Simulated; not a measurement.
**Sc on a Ga site in AlGaP$_{2}$**

The calculation used DFT PBE, scalar-relativistic, plane waves, PAW. Run with 420 eV cutoff, 2×2×2 k-mesh, Gaussian smearing of 0.01 eV, collinear spin in charge +1, -1 alone.

Host crystal, relaxed:

```yaml
crystal:
  lattice:
    - [3.89608, 0.00000, 0.00000]
    - [0.00000, 3.89608, 0.00000]
    - [0.00000, 0.00000, 5.50200]
  atoms:
    - { symbol: Al, position: [0.50000, 0.50000, 0.50000] }
    - { symbol: Ga, position: [0.00000, 0.00000, 0.00000] }
    - { symbol: P, position: [0.00000, 0.50000, 0.25116] }
    - { symbol: P, position: [0.50000, 0.00000, 0.74884] }
```

Supercell of 32 atoms, rows in host cell vectors: 0 2 1; 0 -2 1; 2 0 -1. Atoms relax at the host's cell, keeping the symmetry that the supercell leaves at the site. The cell is small, so energies carry finite-size errors of tenths of an eV. The host's Kohn–Sham gap is 1.63 eV. Atoms are taken from and returned to the elements' standard states. Charged cells are corrected for image charges with the computed static dielectric tensor (mean 11.6) and aligned with the host's potential at far atoms (alignment terms reach 0.14 eV; the program doubts the alignment in some charges, where it is up to 0.14 eV). No band-filling term is added, and the Fermi level counts from the host's valence band top.

Defect: Sc on a Ga site set at (0.000, 0.000, 0.000) of the host cell. Before relaxation its nearest neighbours are 4 P at 2.39 Å.

```tsv
charge	E_f at the valence band top (eV)	over the neutral state (eV)	moment (μB)	largest move (Å)	atoms near the site
+1	-0.32	0.30	0.24	0.14	4 P at 2.53 Å
0	-0.62	0.00	0.00	0.13	4 P at 2.52 Å
-1	1.04	1.66	0.25	0.14	4 P at 2.52 Å
```

Among the charges computed the stable one is 0 at the valence band top and stays so across the gap. In charge +1, -1 the extra carrier would gain by moving to a band edge of the host, so it isn't bound in the gap. In charge +1, -1 the cell has partly filled bands: a level of the defect may be part filled, the carrier may sit in the host's bands, or levels may cross between the k points, so transitions that involve it are doubtful. Fractional moments come from partly filled bands of the small cell.

Cost: 4 runs of about 8.9 core-minutes in all, on Arm Neoverse V1 (shared hosts).